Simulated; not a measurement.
## Calculated with an electronic-structure code: K₂TiCl₆, settings compared

Launch command:

```bash
dft run input.yaml --threads 1 --pin off --max-ram 2560MiB --backend cpu --events-out ev --progress --plain --runs-dir out
```

input.yaml:

```yaml
crystal:
  lattice:
    - [0.0, 4.940047, 4.940047]
    - [4.940047, 0.0, 4.940047]
    - [4.940047, 4.940047, 0.0]
  atoms:
    - { symbol: Cl, position: [0.76, 0.24, 0.24] }
    - { symbol: Cl, position: [0.24, 0.76, 0.24] }
    - { symbol: Cl, position: [0.24, 0.76, 0.76] }
    - { symbol: Cl, position: [0.76, 0.24, 0.76] }
    - { symbol: Cl, position: [0.24, 0.24, 0.76] }
    - { symbol: Cl, position: [0.76, 0.76, 0.24] }
    - { symbol: K, position: [0.25, 0.25, 0.25] }
    - { symbol: K, position: [0.75, 0.75, 0.75] }
    - { symbol: Ti, position: [0.0, 0.0, 0.0] }
  symmetry: { tolerance: 0.0003 }
kpoints:
  mp_grid: { grid: [3, 3, 3], shift: [0, 0, 0] }
magnetization:
  spin_polarized: false
scf:
  occupations: { method: fermi_dirac }
hamiltonian:
  pseudopotentials: { kind: paw }
  xc: pbe
basis:
  ecutwfc: 420
output:
  forces: true
  stress: true
  eigenvalues: true
```

Origin of the cell: a database entry, scaled a little.

The smearing width isn't typed, so it takes its default of 0.1 eV.

Output of this run (shortened):

```
SCF iter   1: F=—  HF=-12068.377722 eV  Δρ=4.01e-4  dr2=1.39e-4
SCF iter   2: F=—  HF=-12068.377383 eV  Δρ=2.16e-4  dr2=4.81e-5
SCF iter   3: F=—  HF=-12068.377344 eV  Δρ=1.29e-4  dr2=7.72e-5
SCF iter   4: F=—  HF=-12068.377342 eV  Δρ=6.00e-5  dr2=1.22e-5
SCF iter   5: F=—  HF=-12068.377342 eV  Δρ=1.26e-5  dr2=6.57e-7
SCF iter   6: F=—  HF=-12068.377343 eV  Δρ=7.21e-6  dr2=2.66e-7
SCF iter   7: F=-12068.377343 eV  HF=-12068.377343 eV  Δρ=1.75e-6  dr2=1.93e-8
SCF 1 converged in 7 iterations: F = -12068.377343 eV  dr2 = 1.93e-8
SCF converged after 7 iterations
Free energy (F): -12068.377343 eV
Harris-Foulkes:  -12068.377343 eV  (|F-HF|=1.35e-8)
Internal energy: -12068.377222 eV  (E = F + TS)
E sigma→0 (E₀):  -12068.377283 eV
Entropy (-TS):   -0.000120 eV (-0.013 meV/atom)
Fermi energy:    3.126106 eV
--- Per-component energies (eV) ---
  E_band       = -621.735422
  E_kinetic    = 1743.820291
  E_local      = -4244.098689  (includes V_loc(G=0)·N_el)
  E_nonlocal   = 199.724842
  E_hartree    = 1534.264681
  E_xc         = -1011.572171
  E_vxc        = -1184.984389  (∫ρ·V_xc dr)
  E_paw        = -6563.727373  (= ΣΔE_a)
  E_vpaw       = -204.722309  (= ΣTr[D̂ρ^β])
  E_aug_tail   = 0.000664  (compensation charges beyond the density's cutoff)
  E_ewald      = -3726.789467
  E_smearing   = -0.000120  (= −TS)
  Σ components = -12068.377343   (vs F -12068.377343, Δ=0.00e0)
--- Forces (eV/Å), atoms counted from 1 ---
  atom   1  Cl    -0.235606    -0.000000     0.000000
  atom   2  Cl     0.000000    -0.235606    -0.000000
  atom   3  Cl     0.235606     0.000000    -0.000000
  atom   4  Cl    -0.000000     0.235606     0.000000
  atom   5  Cl    -0.000000     0.000000    -0.235606
  atom   6  Cl    -0.000000     0.000000     0.235606
  atom   7  K      0.000000    -0.000000    -0.000000
  atom   8  K     -0.000000     0.000000     0.000000
  atom   9  Ti    -0.000000     0.000000     0.000000
  max |Σ_I F_I| component: 1.39e-16 eV/Å
--- Stress (GPa, compression-positive) ---
        0.065887       0.000000       0.000000
       -0.000000       0.065887      -0.000000
        0.000000      -0.000000       0.065887
  P = ⅓ Tr σ = 0.0659 GPa (0.659 kbar)
```

The same input was run again with these changes:

1. `crystal.symmetry` { tolerance: 0.0003 } → { detect: false }
2. `hamiltonian.pseudopotentials` { kind: paw } → { kind: nc }
3. `scf.initial_density.chi_scale` default → 0.0; `basis.ecutwfc` 420 → "250 eV"
4. `scf.convergence.dr2_threshold` default → 1.0e-09; `hamiltonian.hubbard` default → { sites: [{ species: Ti, l: d, u_eff: 1.0 }], double_counting: fll }

```csv
run,end,SCF iterations,P (GPa),max force component (eV/Å),moment (μB),ΔE(σ→0) (meV/atom)
base,converged,7,0.07,0.236,–,0
1,converged,7,0.07,0.236,–,0.00
2,converged,9,-0.36,0.409,–,–
3,converged,9,0.36,0.149,–,182.52
4,converged,13,0.20,0.199,–,–
```

Energies are compared only where functional, datasets, charge and starting cell are the same.

Not properties of the system: run 3 (too coarse or loose: `basis.ecutwfc` = "250 eV").

Run 2: the cutoff lies below the datasets' advice.
Run 3: the cutoff lies below the datasets' advice.

The base run ran for 2.6 s on 1 thread of Intel(R) Xeon(R) Platinum 8488C (Sapphire Rapids) (shared host), peak memory 0.52 GiB, from the program's own first density.
